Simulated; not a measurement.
# Density of states of ZnS

```
Zn S
1.0
     3.81100    0.00000    0.00000
    -1.90550    3.30042    0.00000
     0.00000    0.00000    6.23400
Zn S
2 2
Direct
  0.33333 0.66667 0.00000
  0.66667 0.33333 0.50000
  0.33333 0.66667 0.38500
  0.66667 0.33333 0.88500
```

Conventional cell: a = 3.811 Å, b = 3.811 Å, c = 6.234 Å, α = 90.00°, β = 90.00°, γ = 120.00°. Around Zn (atom 1) lie 4 S at 2.31 to 2.40 Å. S (atom 3) has 4 Zn at 2.31 to 2.40 Å as nearest neighbours.

The cell is COD entry 9008878, as deposited and not checked against the literature; nothing was relaxed. It differs from other determinations.

These are results of an electronic-structure code, DFT, PBE, all-electron LAPW, scalar-relativistic, not measurements.

The runs use a Γ-centred 8×8×5 k mesh, Fermi–Dirac smearing of 0.03 eV, basis error target 1 meV/atom, no spin polarisation.

States per eV and cell, averaged over 0.4 eV, from -12.7 to 6.3 eV, with energies (bin centres) from the valence-band top; empty bins are left out. The partial columns, the largest 3 alone, are projections on Löwdin-orthogonalised atomic shells (those that the program's projection atoms carry: the occupied ones and, for some elements, an empty d or f shell; other empty shells have no column), summed over atoms of an element. Weights on diffuse s and p shells depend on that basis and aren't pure angular character.

| E (eV) | total | Zn 3d | S 3p | S 3s |
| --- | --- | --- | --- | --- |
| -12.6 | 2.12 | 0.05 | 0.02 | 1.65 |
| -12.2 | 6.37 | 0.28 | 0.02 | 5.61 |
| -11.8 | 0.71 | 0.04 | 0.00 | 0.66 |
| -6.6 | 1.25 | 1.06 | 0.16 | 0.00 |
| -6.2 | 28.10 | 24.86 | 2.79 | 0.01 |
| -5.8 | 19.34 | 18.86 | 0.20 | 0.12 |
| -5.4 | 1.32 | 1.21 | 0.03 | 0.06 |
| -5.0 | 1.04 | 0.21 | 0.55 | 0.01 |
| -4.6 | 3.30 | 0.59 | 1.78 | 0.09 |
| -4.2 | 2.11 | 0.42 | 1.12 | 0.13 |
| -3.8 | 1.28 | 0.25 | 0.72 | 0.10 |
| -3.4 | 1.31 | 0.18 | 0.90 | 0.07 |
| -3.0 | 2.00 | 0.21 | 1.56 | 0.05 |
| -2.6 | 2.48 | 0.24 | 2.01 | 0.05 |
| -2.2 | 3.23 | 0.28 | 2.68 | 0.05 |
| -1.8 | 3.14 | 0.26 | 2.67 | 0.03 |
| -1.4 | 4.71 | 0.38 | 4.07 | 0.02 |
| -1.0 | 3.36 | 0.29 | 2.92 | 0.01 |
| -0.6 | 1.56 | 0.14 | 1.37 | 0.00 |
| -0.2 | 0.49 | 0.04 | 0.43 | 0.00 |
| 2.6 | 0.02 | 0.00 | 0.00 | 0.01 |
| 3.0 | 0.09 | 0.00 | 0.01 | 0.02 |
| 3.4 | 0.43 | 0.00 | 0.07 | 0.06 |
| 3.8 | 2.16 | 0.01 | 0.35 | 0.15 |
| 4.2 | 3.50 | 0.01 | 0.63 | 0.19 |
| 4.6 | 3.05 | 0.01 | 0.58 | 0.10 |
| 5.0 | 0.63 | 0.00 | 0.11 | 0.01 |
| 5.4 | 2.21 | 0.01 | 0.25 | 0.02 |
| 5.8 | 3.77 | 0.01 | 0.37 | 0.03 |
| 6.2 | 2.63 | 0.01 | 0.25 | 0.02 |

Q: Which of the resolved shells contributes most in the top eV of the valence band?

A: S 3p, with 88 % of all states there; Zn 3d follows with 9 %.

Q: Where is the centre of the filled Zn 3d states between -13 eV and the top of the filled states?

A: -5.84 eV from the valence-band top.

The run behind this (4 atoms in its input) took 31 s on one thread (processor not recorded). The program was a development build.
